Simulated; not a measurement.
# NiTe2 (Melonite) under changes of volume

One of the cells (22.795 Å³/atom); the others are scaled copies at fixed shape and fractional positions:

```
CELL_PARAMETERS angstrom
3.86100 0.00000 0.00000
-1.93050 3.34372 0.00000
0.00000 0.00000 5.29700
ATOMIC_POSITIONS crystal
Te 0.66667 0.33333 0.75000
Te 0.33333 0.66667 0.25000
Ni 0.00000 0.00000 0.00000
```

```yaml
Program: an electronic-structure code
Functional: r2SCAN
Potentials_or_basis: all-electron LAPW, scalar-relativistic
Cutoff: 270 eV (chosen from the basis error)
Basis_error_allowed: 0.002 eV/atom
k_mesh: 8 × 8 × 5
Occupations: fermi-dirac, width 0.05 eV
Spin: collinear spin, ferromagnetic start
Starting_moments: "[0.0, 0.0, 1.0] μB"
```

| volume (Å³/atom) | energy over the lowest point (meV/atom) | pressure (GPa) | largest force (eV/Å) |
| --- | --- | --- | --- |
| 21.427 | 24.59 | 5.9 | 0.216 |
| 21.883 | 10.74 | 3.8 | 0.057 |
| 22.339 | 2.76 | 1.8 | 0.087 |
| 22.795 | 0.00 | 0.1 | 0.217 |
| 23.251 | 1.87 | -1.4 | 0.334 |
| 23.707 | ? | ? | ? |
| 24.163 | 17.34 | -4.0 | 0.534 |

Task: What does the run at 23.707 Å³/atom give?

Result: Energy over the lowest point 7.81 meV/atom; pressure -2.8 GPa; largest force 0.440 eV/Å.

Worked out: A Birch-Murnaghan fit of order 3 (a polynomial in V^(-2/3)) to the other rows has its minimum at 22.83 Å³/atom with B0 = V·E''(V) = 80 GPa and B' = 5.1 at fixed shape and positions, which overstates the stiffness. It gives 7.80 meV/atom at 23.707 Å³/atom, against the run's 7.81, and -dE/dV = -2.7 GPa, against -2.8.

Energies are extrapolated to zero smearing.

Run times: 7 timed runs behind this (r2SCAN single point; inputs of 3 atoms) took 33 to 37 s of wall time each (median 35 s), on 4 threads of Arm Neoverse V1. Launch command: `dft run input.yaml --threads 4 --pin off --max-ram 12288MiB --backend cpu --events-out ev --progress --plain --runs-dir out`. The hosts were shared, and the program was a development build.
